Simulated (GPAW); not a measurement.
# Ti2O (P-3m1) in GPAW: further runs

One crystal, Ti2O, is run at these levels: PBEsol; tasks: relaxation of cell and atoms.

All numbers are computed with GPAW 26.7.0; they aren't measurements. Logs are shortened: lines on timing, memory, paths and dates and some standing lists are left out, and cuts for length are marked. The log counts tension as positive stress, the text compression.

**1. Starting point**

Symmetry: P-3m1, No. 164, trigonal system. The conventional cell has a = 2.919 Å, b = 2.919 Å, c = 4.713 Å, α = 90.00°, β = 90.00°, γ = 120.00°. Ti (site symmetry 3m) has 3 O at 2.14 Å as nearest neighbours. O (site symmetry -3m) has 6 Ti at 2.14 Å as nearest neighbours.

**2. Relaxation of cell and atoms, PBEsol**

File run.py:

```python
from ase import Atoms
from ase.filters import FrechetCellFilter
from ase.io import write
from ase.optimize import BFGS
from gpaw import GPAW, PW, setup_paths

setup_paths.insert(0, '.')

atoms = Atoms(['Ti', 'Ti', 'O'],
              cell=[[2.9194, 0.0, 0.0],
                    [-1.4597, 2.5282745638, 0.0],
                    [0.0, 0.0, 4.713]],
              scaled_positions=[[0.3333333333, 0.6666666667, 0.72126],
                                [0.6666666667, 0.3333333333, 0.27874],
                                [0.0, 0.0, 0.0]],
              pbc=True)

calc = GPAW(mode=PW(800),
            xc='PBEsol',
            kpts={'size': (7, 7, 4), 'gamma': True},
            occupations={'name': 'fermi-dirac', 'width': 0.05},
            nbands=29,
            convergence={'density': 1e-05, 'forces': 0.0001},
            maxiter=150,
            txt='gpaw.txt')
atoms.calc = calc
opt = BFGS(FrechetCellFilter(atoms), trajectory='relax.traj', logfile='-')
done = opt.run(fmax=0.02, steps=60)
calc.write('gs.gpw')
write('result.traj', atoms)
print('Converged:', done)
print('Cell:', atoms.cell.cellpar().round(4))
print('Volume:', round(atoms.get_volume(), 4))
print(atoms.get_scaled_positions().round(5))
```

Potentials or basis: PAW data sets generated in the run's folder for this functional, pw.

Run with:

```bash
$ gpaw-setup -f PBEsol O Ti
$ OMP_NUM_THREADS=1 python run.py
```

gpaw.txt:

```text
__  _  _
 | _ |_)|_||  |
 |__||  | ||/\| - 26.7.0

Input parameters:
  mode=PW(ecut=800.0),
  convergence={'density': 1e-05, 'forces': 0.0001},
  kpts=MonkhorstPack(size=(7, 7, 4), gamma=True),
  maxiter=150,
  nbands=29,
  occupations=Occupations(name='fermi-dirac', width=0.05),
  xc=XC(name='PBEsol')

Diagonalizing LCAO Hamiltonian
Converting LCAO to pw mode

        Ti

           Ti

       O

Atoms  # Å, Bohr magnetons
|   | symbol |         x |        y |        z |    initial magnetic moments |
|---|--------|-----------|----------|----------|-----------------------------|
| 0 |     Ti | -0.000000 | 1.685516 | 3.399298 | ( 0.0000,  0.0000,  0.0000) |
| 1 |     Ti |  1.459700 | 0.842758 | 1.313702 | ( 0.0000,  0.0000,  0.0000) |
| 2 |      O |  0.000000 | 0.000000 | 0.000000 | ( 0.0000,  0.0000,  0.0000) |

Unit cell  # Å
| periodic |         x |        y |        z |  lengths |     angles |
|----------|-----------|----------|----------|----------|------------|
|      yes |  2.919400 | 0.000000 | 0.000000 | 2.919400 |  90.000000 |
|      yes | -1.459700 | 2.528275 | 0.000000 | 2.919400 |  90.000000 |
|      yes |  0.000000 | 0.000000 | 4.713000 | 4.713000 | 120.000000 |

Number of symmetries: 12
Symmetry operations  # r_c * U_cc + t_c -> r_c
|    | kind |            matrix            |
|----|------|------------------------------|
|  0 |  σ   |  1, 1, 0,  0,-1, 0,  0, 0, 1 |
|  1 |  S6  |  1, 1, 0, -1, 0, 0,  0, 0,-1 |
|  2 |  E   |  1, 0, 0,  0, 1, 0,  0, 0, 1 |
|  3 |  C2  |  1, 0, 0, -1,-1, 0,  0, 0,-1 |
|  4 |  C2  |  0, 1, 0,  1, 0, 0,  0, 0,-1 |
|  5 |  C3  |  0, 1, 0, -1,-1, 0,  0, 0, 1 |
|  6 |  S6  |  0,-1, 0,  1, 1, 0,  0, 0,-1 |
|  7 |  σ   |  0,-1, 0, -1, 0, 0,  0, 0, 1 |
|  8 |  σ   | -1, 0, 0,  1, 1, 0,  0, 0, 1 |
|  9 |  i   | -1, 0, 0,  0,-1, 0,  0, 0,-1 |
| 10 |  C3  | -1,-1, 0,  1, 0, 0,  0, 0, 1 |
| 11 |  C2  | -1,-1, 0,  0, 1, 0,  0, 0,-1 |
[... 202 lines left out ...]
Forces  # eV/Ang
|        x |        y |        z |
|----------|----------|----------|
|  0.00000 |  0.00000 |  1.30768 |  # Ti   0
| -0.00000 | -0.00000 | -1.30768 |  # Ti   1
|  0.00000 | -0.00000 |  0.00000 |  # O    2

Interpolating wave functions to new cell

        Ti

           Ti

       O

Atoms  # Å, Bohr magnetons
|   | symbol |         x |         y |         z |    initial magnetic moments |
|---|--------|-----------|-----------|-----------|-----------------------------|
| 0 |     Ti | -0.000000 |  1.687751 |  3.427757 | ( 0.0000,  0.0000,  0.0000) |
| 1 |     Ti |  1.461635 |  0.843875 |  1.298725 | ( 0.0000,  0.0000,  0.0000) |
| 2 |      O |  0.000000 | -0.000000 | -0.000000 | ( 0.0000,  0.0000,  0.0000) |

Unit cell  # Å
| periodic |         x |        y |        z |  lengths |     angles |
|----------|-----------|----------|----------|----------|------------|
|      yes |  2.923270 | 0.000000 | 0.000000 | 2.923270 |  90.000000 |
|      yes | -1.461635 | 2.531626 | 0.000000 | 2.923270 |  90.000000 |
|      yes |  0.000000 | 0.000000 | 4.726482 | 4.726482 | 120.000000 |

Number of symmetries: 12
Symmetry operations  # r_c * U_cc + t_c -> r_c
|    | kind |            matrix            |
|----|------|------------------------------|
|  0 |  σ   |  1, 1, 0,  0,-1, 0,  0, 0, 1 |
|  1 |  S6  |  1, 1, 0, -1, 0, 0,  0, 0,-1 |
|  2 |  E   |  1, 0, 0,  0, 1, 0,  0, 0, 1 |
|  3 |  C2  |  1, 0, 0, -1,-1, 0,  0, 0,-1 |
|  4 |  C2  |  0, 1, 0,  1, 0, 0,  0, 0,-1 |
|  5 |  C3  |  0, 1, 0, -1,-1, 0,  0, 0, 1 |
|  6 |  S6  |  0,-1, 0,  1, 1, 0,  0, 0,-1 |
|  7 |  σ   |  0,-1, 0, -1, 0, 0,  0, 0, 1 |
|  8 |  σ   | -1, 0, 0,  1, 1, 0,  0, 0, 1 |
|  9 |  i   | -1, 0, 0,  0,-1, 0,  0, 0,-1 |
| 10 |  C3  | -1,-1, 0,  1, 0, 0,  0, 0, 1 |
| 11 |  C2  | -1,-1, 0,  0, 1, 0,  0, 0,-1 |
[... 682 lines left out ...]
No gap
No difference between direct/indirect transitions

Stress tensor  # eV/Ang^3
|         x |         y |        z |
|-----------|-----------|----------|
| -0.012839 |  0.000000 | 0.000000 |
|  0.000000 | -0.012839 | 0.000000 |
|  0.000000 |  0.000000 | 0.004561 |

Forces  # eV/Ang
|       x |        y |        z |
|---------|----------|----------|
| 0.00000 |  0.00000 | -0.01797 |  # Ti   0
| 0.00000 | -0.00000 |  0.01797 |  # Ti   1
| 0.00000 |  0.00000 |  0.00000 |  # O    2

Interpolating wave functions to new cell

        Ti

           Ti

       O

Atoms  # Å, Bohr magnetons
|   | symbol |         x |         y |        z |    initial magnetic moments |
|---|--------|-----------|-----------|----------|-----------------------------|
| 0 |     Ti | -0.000000 |  1.700100 | 3.501341 | ( 0.0000,  0.0000,  0.0000) |
| 1 |     Ti |  1.472329 |  0.850050 | 1.257034 | ( 0.0000,  0.0000,  0.0000) |
| 2 |      O | -0.000000 | -0.000000 | 0.000000 | ( 0.0000,  0.0000,  0.0000) |
[... 213 lines left out ...]
No gap
No difference between direct/indirect transitions

Stress tensor  # eV/Ang^3
|         x |         y |        z |
|-----------|-----------|----------|
| -0.007744 | -0.000000 | 0.000000 |
| -0.000000 | -0.007744 | 0.000000 |
|  0.000000 |  0.000000 | 0.007794 |

Forces  # eV/Ang
|        x |       y |        z |
|----------|---------|----------|
|  0.00000 | 0.00000 | -0.05304 |  # Ti   0
| -0.00000 | 0.00000 |  0.05304 |  # Ti   1
| -0.00000 | 0.00000 |  0.00000 |  # O    2

Interpolating wave functions to new cell

        Ti

           Ti

       O

Atoms  # Å, Bohr magnetons
|   | symbol |         x |         y |        z |    initial magnetic moments |
|---|--------|-----------|-----------|----------|-----------------------------|
| 0 |     Ti | -0.000000 |  1.703742 | 3.499313 | ( 0.0000,  0.0000,  0.0000) |
| 1 |     Ti |  1.475484 |  0.851871 | 1.255382 | ( 0.0000,  0.0000,  0.0000) |
| 2 |      O | -0.000000 | -0.000000 | 0.000000 | ( 0.0000,  0.0000,  0.0000) |

Unit cell  # Å
| periodic |         x |        y |         z |  lengths |     angles |
|----------|-----------|----------|-----------|----------|------------|
|      yes |  2.950968 | 0.000000 | -0.000000 | 2.950968 |  90.000000 |
|      yes | -1.475484 | 2.555613 |  0.000000 | 2.950968 |  90.000000 |
|      yes |  0.000000 | 0.000000 |  4.754695 | 4.754695 | 120.000000 |

Number of symmetries: 12
Symmetry operations  # r_c * U_cc + t_c -> r_c
|    | kind |            matrix            |
|----|------|------------------------------|
|  0 |  σ   |  1, 1, 0,  0,-1, 0,  0, 0, 1 |
|  1 |  S6  |  1, 1, 0, -1, 0, 0,  0, 0,-1 |
|  2 |  E   |  1, 0, 0,  0, 1, 0,  0, 0, 1 |
|  3 |  C2  |  1, 0, 0, -1,-1, 0,  0, 0,-1 |
|  4 |  C2  |  0, 1, 0,  1, 0, 0,  0, 0,-1 |
|  5 |  C3  |  0, 1, 0, -1,-1, 0,  0, 0, 1 |
|  6 |  S6  |  0,-1, 0,  1, 1, 0,  0, 0,-1 |
|  7 |  σ   |  0,-1, 0, -1, 0, 0,  0, 0, 1 |
|  8 |  σ   | -1, 0, 0,  1, 1, 0,  0, 0, 1 |
|  9 |  i   | -1, 0, 0,  0,-1, 0,  0, 0,-1 |
| 10 |  C3  | -1,-1, 0,  1, 0, 0,  0, 0, 1 |
| 11 |  C2  | -1,-1, 0,  0, 1, 0,  0, 0,-1 |
[... 679 lines left out ...]
No gap
No difference between direct/indirect transitions

Stress tensor  # eV/Ang^3
|        x |        y |        z |
|----------|----------|----------|
| 0.002079 | 0.000000 | 0.000000 |
| 0.000000 | 0.002079 | 0.000000 |
| 0.000000 | 0.000000 | 0.005446 |

Forces  # eV/Ang
|        x |       y |        z |
|----------|---------|----------|
| -0.00000 | 0.00000 |  0.02367 |  # Ti   0
|  0.00000 | 0.00000 | -0.02367 |  # Ti   1
|  0.00000 | 0.00000 |  0.00000 |  # O    2

Interpolating wave functions to new cell

        Ti

           Ti

       O

Atoms  # Å, Bohr magnetons
|   | symbol |         x |         y |        z |    initial magnetic moments |
|---|--------|-----------|-----------|----------|-----------------------------|
| 0 |     Ti | -0.000000 |  1.706709 | 3.483959 | ( 0.0000,  0.0000,  0.0000) |
| 1 |     Ti |  1.478053 |  0.853354 | 1.253305 | ( 0.0000,  0.0000,  0.0000) |
| 2 |      O | -0.000000 | -0.000000 | 0.000000 | ( 0.0000,  0.0000,  0.0000) |
[... 194 lines left out ...]
|          6 |       -22.546 |     2.000 |
|          7 |       -22.527 |     2.000 |
|          8 |       -10.717 |     2.000 |
|          9 |         2.583 |     2.000 |
|         10 |         4.159 |     2.000 |
|         11 |         4.159 |     2.000 |
[... 8 lines left out ...]
|         20 |        11.579 |     0.000 |
|         21 |        14.487 |     0.000 |
|        ... |               |           |
|         28 |        27.195 |     0.000 |

No gap
No difference between direct/indirect transitions

Stress tensor  # eV/Ang^3
|        x |         y |         z |
|----------|-----------|-----------|
| 0.001537 |  0.000000 |  0.000000 |
| 0.000000 |  0.001537 | -0.000000 |
| 0.000000 | -0.000000 |  0.002637 |

Forces  # eV/Ang
|       x |       y |        z |
|---------|---------|----------|
| 0.00000 | 0.00000 |  0.03256 |  # Ti   0
| 0.00000 | 0.00000 | -0.03256 |  # Ti   1
| 0.00000 | 0.00000 |  0.00000 |  # O    2

Interpolating wave functions to new cell

        Ti

           Ti

       O
[... 464 lines left out ...]
No gap
No difference between direct/indirect transitions

Stress tensor  # eV/Ang^3
|         x |         y |         z |
|-----------|-----------|-----------|
| -0.000012 |  0.000000 |  0.000000 |
| -0.000000 | -0.000012 | -0.000000 |
|  0.000000 | -0.000000 | -0.000242 |

Forces  # eV/Ang
|       x |        y |        z |
|---------|----------|----------|
| 0.00000 | -0.00000 |  0.00618 |  # Ti   0
| 0.00000 |  0.00000 | -0.00618 |  # Ti   1
| 0.00000 |  0.00000 |  0.00000 |  # O    2

# Writing to gs.gpw (mode='')
```

Run time: 3.3 min. Hardware: 1 thread of Arm Neoverse V2, shared host; peak memory 0.29 GiB.

What came out:

| Property | Result |
| --- | --- |
| Free energy | -25.5482 eV |
| Relaxed volume | 11.93 Å³/atom |
| Relaxed cell | a = 2.956 Å, b = 2.956 Å, c = 4.731 Å, α = 90.00°, β = 90.00°, γ = 120.00° |
| Space group after relaxing (to 0.05 Å) | P-3m1 (No. 164) |
| Energy gained by relaxing | 34.4 meV/atom |
| Ionic steps | 11 |
| Pressure after relaxing | 0.0 GPa |
| Largest force after relaxing | 0.006 eV/Å |
| Band gap on the k mesh | none (metal or under the smearing width) |

Forces in eV/Å, atoms in the order of the input:
```
Ti   0.000  0.000  0.006
Ti   0.000  0.000 -0.006
O    0.000  0.000  0.000
```

Step by step:
| step | energy change (eV) | largest force (eV/Å) | pressure (GPa) | volume (Å³) |
| --- | --- | --- | --- | --- |
| 1 | 0.0000 | 1.3077 | 5.33 | 34.79 |
| 2 | -0.0486 | 0.8892 | 4.13 | 34.98 |
| 3 | -0.0976 | 0.0711 | 1.73 | 35.47 |
| 4 | -0.0996 | 0.0180 | 1.13 | 35.59 |
| 5 | -0.1011 | 0.0530 | 0.41 | 35.73 |
| 6 | -0.1024 | 0.0401 | -0.28 | 35.86 |
| 7 | -0.1030 | 0.0028 | -0.57 | 35.90 |
| 8 | -0.1032 | 0.0237 | -0.51 | 35.89 |
| 9 | -0.1032 | 0.0326 | -0.31 | 35.85 |
| 10 | -0.1033 | 0.0216 | -0.07 | 35.81 |
| 11 | -0.1032 | 0.0062 | 0.01 | 35.80 |

Final structure:
```
Ti O
1.0
     2.95601    0.00000    0.00000
    -1.47801    2.55998    0.00000
     0.00000    0.00000    4.73112
Ti O
2 1
Cartesian
  0.0000 1.7067 3.4811
  1.4780 0.8533 1.2500
  0.0000 0.0000 0.0000
```

Levels at points of the mesh, in eV from the Fermi level:
```tsv
k point	band 11	band 12	band 13	band 14	band 15	band 16	band 17	band 18	band 19	band 20
(0.00, 0.00, 0.00)	-6.32	-6.32	-3.69	-0.08	0.17	0.53	0.53	1.02	1.02	1.13
(0.00, 0.00, 0.50)	-6.39	-6.39	-1.79	-1.64	0.05	0.05	1.26	1.98	1.98	2.09
```

Caveat: the real-space grid changes only in steps as the cell moves; semilocal functionals often make such compounds metallic where correlation or magnetic order opens a gap, which also shifts bond lengths. Zero-point motion and thermal expansion aren't in these numbers.

**3. Relaxation of cell and atoms, PBEsol, target pressure 2 GPa, at which the enthalpy is minimised**

Edit run.py of step 2 so:

```diff
@@ -4,2 +4,3 @@
 from ase.optimize import BFGS
+from ase.units import GPa
 from gpaw import GPAW, PW, setup_paths
@@ -26,3 +27,3 @@
 atoms.calc = calc
-opt = BFGS(FrechetCellFilter(atoms), trajectory='relax.traj', logfile='-')
+opt = BFGS(FrechetCellFilter(atoms, scalar_pressure=2 * GPa), trajectory='relax.traj', logfile='-')
 done = opt.run(fmax=0.02, steps=60)
```

Potentials or basis: PAW data sets generated in the run's folder for this functional, pw.

Run with:

```bash
$ gpaw-setup -f PBEsol O Ti
$ OMP_NUM_THREADS=1 python run.py
```

Run time: 2.9 min. Hardware: 1 thread of Arm Neoverse V2, shared host; peak memory 0.31 GiB.

Results (log left out):

| Quantity | Value |
| --- | --- |
| Free energy | -25.5451 eV |
| Relaxed volume | 11.82 Å³/atom |
| Relaxed cell | a = 2.946 Å, b = 2.946 Å, c = 4.718 Å, α = 90.00°, β = 90.00°, γ = 120.00° |
| Space group after relaxing (to 0.05 Å) | P-3m1 (No. 164) |
| Energy change on relaxing (the enthalpy is what falls) | -33.4 meV/atom |
| Ionic steps | 10 |
| Pressure after relaxing | 1.9 GPa |
| Largest force after relaxing | 0.017 eV/Å |
| Band gap on the k mesh | none (metal or under the smearing width) |

Forces in eV/Å, atoms in the order of the input:
```
Ti   0.000  0.000  0.017
Ti   0.000  0.000 -0.017
O    0.000  0.000  0.000
```

Step by step:
```
step  energy change (eV)  largest force (eV/Å)  pressure (GPa)  volume (Å³)
   1              0.0000                1.3077            5.33        34.79
   2             -0.0464                0.8885            4.58        34.91
   3             -0.0925                0.0738            3.31        35.20
   4             -0.0949                0.0037            2.94        35.28
   5             -0.0975                0.0462            2.35        35.39
   6             -0.1000                0.0422            1.72        35.50
   7             -0.1011                0.0099            1.45        35.55
   8             -0.1012                0.0153            1.50        35.53
   9             -0.1008                0.0247            1.70        35.50
  10             -0.1003                0.0168            1.92        35.46
```

Final structure:
```yaml
crystal:
  lattice:
    - [2.94599, 0.00000, 0.00000]
    - [-1.47300, 2.55130, 0.00000]
    - [0.00000, 0.00000, 4.71845]
  atoms:
    - { symbol: Ti, position: [0.33333, 0.66667, 0.73532] }
    - { symbol: Ti, position: [0.66667, 0.33333, 0.26468] }
    - { symbol: O, position: [0.00000, 0.00000, 0.00000] }
```

Levels at points of the mesh, in eV from the Fermi level:
| k point | band 11 | band 12 | band 13 | band 14 | band 15 | band 16 | band 17 | band 18 | band 19 | band 20 |
| --- | --- | --- | --- | --- | --- | --- | --- | --- | --- | --- |
| (0.00, 0.00, 0.00) | -6.35 | -6.35 | -3.69 | -0.09 | 0.17 | 0.53 | 0.53 | 1.04 | 1.04 | 1.14 |
| (0.00, 0.00, 0.50) | -6.42 | -6.42 | -1.77 | -1.66 | 0.05 | 0.05 | 1.28 | 2.01 | 2.01 | 2.13 |

Caveat: the real-space grid changes only in steps as the cell moves; semilocal functionals often make such compounds metallic where correlation or magnetic order opens a gap, which also shifts bond lengths. Zero-point motion and thermal expansion aren't in these numbers.

**4. Relaxation of cell and atoms, PBEsol, target pressure 5 GPa, at which the enthalpy is minimised**

Edit run.py of step 3 so:

```diff
@@ -27,3 +27,3 @@
 atoms.calc = calc
-opt = BFGS(FrechetCellFilter(atoms, scalar_pressure=2 * GPa), trajectory='relax.traj', logfile='-')
+opt = BFGS(FrechetCellFilter(atoms, scalar_pressure=5 * GPa), trajectory='relax.traj', logfile='-')
 done = opt.run(fmax=0.02, steps=60)
```

Run with:

```bash
$ gpaw-setup -f PBEsol O Ti
$ OMP_NUM_THREADS=1 python run.py
```

Wall time 2.6 min (1 thread of Arm Neoverse V2, shared host); peak memory 0.28 GiB.

Results (log left out):

```
Free energy                                            : -25.5338 eV
Relaxed volume                                         : 11.66 Å³/atom
Relaxed cell                                           : a = 2.932 Å, b = 2.932 Å, c = 4.700 Å, α = 90.00°, β = 90.00°, γ = 120.00°
Space group after relaxing (to 0.05 Å)                 : P-3m1 (No. 164)
Energy change on relaxing (the enthalpy is what falls) : -29.7 meV/atom
Ionic steps                                            : 9
Pressure after relaxing                                : 4.8 GPa
Largest force after relaxing                           : 0.012 eV/Å
Band gap on the k mesh                                 : none (metal or under the smearing width)
```

Forces in eV/Å, atoms in the order of the input:
```
Ti   0.000  0.000  0.012
Ti   0.000  0.000 -0.012
O    0.000  0.000  0.000
```

Step by step:
| step | energy change (eV) | largest force (eV/Å) | pressure (GPa) | volume (Å³) |
| --- | --- | --- | --- | --- |
| 1 | 0.0000 | 1.3077 | 5.33 | 34.79 |
| 2 | -0.0427 | 0.8874 | 5.27 | 34.80 |
| 3 | -0.0808 | 0.0645 | 5.67 | 34.83 |
| 4 | -0.0823 | 0.0107 | 5.57 | 34.86 |
| 5 | -0.0857 | 0.0434 | 5.21 | 34.93 |
| 6 | -0.0888 | 0.0490 | 4.78 | 35.00 |
| 7 | -0.0901 | 0.0205 | 4.58 | 35.03 |
| 8 | -0.0898 | 0.0021 | 4.63 | 35.02 |
| 9 | -0.0890 | 0.0116 | 4.78 | 34.99 |

Final structure:
```
Ti O
1.0
     2.93197    0.00000    0.00000
    -1.46599    2.53916    0.00000
     0.00000    0.00000    4.70040
Ti O
2 1
Direct
  0.33333 0.66667 0.73490
  0.66667 0.33333 0.26510
  0.00000 0.00000 0.00000
```

Levels at points of the mesh, in eV from the Fermi level:
| k point | band 13 | band 14 | band 15 | band 16 | band 17 | band 18 |
| --- | --- | --- | --- | --- | --- | --- |
| (0.00, 0.00, 0.00) | -3.68 | -0.10 | 0.17 | 0.54 | 0.54 | 1.07 |
| (0.00, 0.00, 0.50) | -1.76 | -1.70 | 0.05 | 0.05 | 1.30 | 2.04 |

Caveat: the real-space grid changes only in steps as the cell moves; semilocal functionals often make such compounds metallic where correlation or magnetic order opens a gap, which also shifts bond lengths. Zero-point motion and thermal expansion aren't in these numbers.

**5. Overview**

```csv
cell,target pressure,gap on the mesh (eV),pressure (GPa),largest force (eV/Å)
relaxed,-,none,0.0,0.01
relaxed to 2 GPa,2 GPa,none,1.9,0.02
relaxed to 5 GPa,5 GPa,none,4.8,0.01
```

Alike in all rows: task relaxation of cell and atoms; level PBEsol; potentials or basis PAW data sets generated in the run's folder for this functional, pw; no spin polarisation; k mesh 7 × 7 × 4; cutoff (eV) 800; smearing fermi-dirac 0.05 eV.

Caveats: the real-space grid changes only in steps as the cell moves; semilocal functionals often make such compounds metallic where correlation or magnetic order opens a gap, which also shifts bond lengths.

Absolute energies hang on the potentials; compare differences alone.
